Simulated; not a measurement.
## Calculated electrostatic potentials at the Al nuclei for LaTi2Al20

Cell: a Materials Project structure (computed, not necessarily an observed phase).

Space group Fd-3m:1 (No. 227); a = 14.6363 Å.

| site | Wyckoff | site symmetry | x | y | z |
| --- | --- | --- | --- | --- | --- |
| La | 8a | -43m | 0.5000 | 0.5000 | 0.0000 |
| Ti | 16d | .-3m | 0.1250 | 0.3750 | 0.8750 |
| Al7 | 48f | 2.mm | 0.5000 | 0.5000 | 0.3623 |
| Al19 | 96g | ..m | 0.2989 | 0.4340 | 0.9340 |
| Al43 | 16c | .-3m | 0.6250 | 0.3750 | 0.8750 |

One atom of each set is listed; the run and its k-mesh use a cell of 46 atoms with edges of 10.35, 10.35, 10.35 Å.

The numbers come from a DFT calculation (PBE, plane waves and PAW, scalar-relativistic, 420 eV cutoff, Γ-centred 4×4×4 k-points, Fermi–Dirac smearing 0.05 eV).

The potential at a nucleus is that of all electrons and the other nuclei. A higher potential binds the core electrons more strongly, so differences between sites of one element are the initial-state part of core-level shifts.

(1) Rank the Al sites by the potential at the nucleus, lowest first, and give each against the lowest.
A. Al43: 12 Al at 3.13 Å, 2 La at 3.17 Å
B. Al19: 10 Al at 2.73–3.13 Å, 1 Ti at 2.82 Å, 1 La at 3.24 Å
C. Al7: 2 Ti at 2.59 Å, 10 Al at 2.73–2.87 Å

## Answers

(1) C (0.00 V), B (0.47 V), A (1.06 V).

The run behind this (46 atoms in its input) took 2.2 min of wall time on one thread of Arm Neoverse V2. The command was `dft run input.yaml --threads 1 --pin off --max-ram 2560MiB --backend cpu --events-out ev --progress --plain --runs-dir out`. The host was shared, so the time is rough. The program was a development build.
